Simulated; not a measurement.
The system is YSi.

```
CELL_PARAMETERS angstrom
2.14330 -5.28377 0.00000
2.14330 5.28377 0.00000
0.00000 0.00000 3.83365
ATOMIC_POSITIONS crystal
Y 0.85937 0.14063 0.25000
Y 0.14063 0.85937 0.75000
Si 0.57552 0.42448 0.25000
Si 0.42448 0.57552 0.75000
```

The cell is a database's computed one.

Base run:

- Program: an electronic-structure code
- Functional: RPBE
- Potentials or basis: built-in PAW
- Cutoff: 420 eV (not typed: the program's choice for these potentials)
- k mesh: 7 × 7 × 7
- Occupations: fermi-dirac, width 0.05 eV
- Spin: no spin polarisation

Its results: band gap on the k mesh none (metal or under the smearing width); pressure 1.9 GPa; largest force 0.046 eV/Å.

Problem. After a change of settings the same cell gave: band gap on the k mesh none (metal or under the smearing width); pressure -2.7 GPa; largest force 0.069 eV/Å. Which change was it?
A. functional from RPBE to PBEsol
B. functional from RPBE to BLYP
C. functional from RPBE to revPBE

Solution. A.

PBEsol binds more tightly than RPBE, so the same cell stands under less pressure.

Caveats: the PAW data sets come from PBE, with cores solved anew for the run's functional, which leaves a small shift of forces and pressure.

Runs at the PBE level aren't shown here.

Wall times with 4 atoms in the input: PBEsol band structure, 4.7 s; RPBE band structure, 4.8 s; BLYP band structure, 4.9 s; revPBE band structure, 6 s. They ran on 2 threads of Intel Xeon Platinum 8488C (Sapphire Rapids). This isn't a like-for-like benchmark. The hosts were shared with other jobs. The program was a development build.
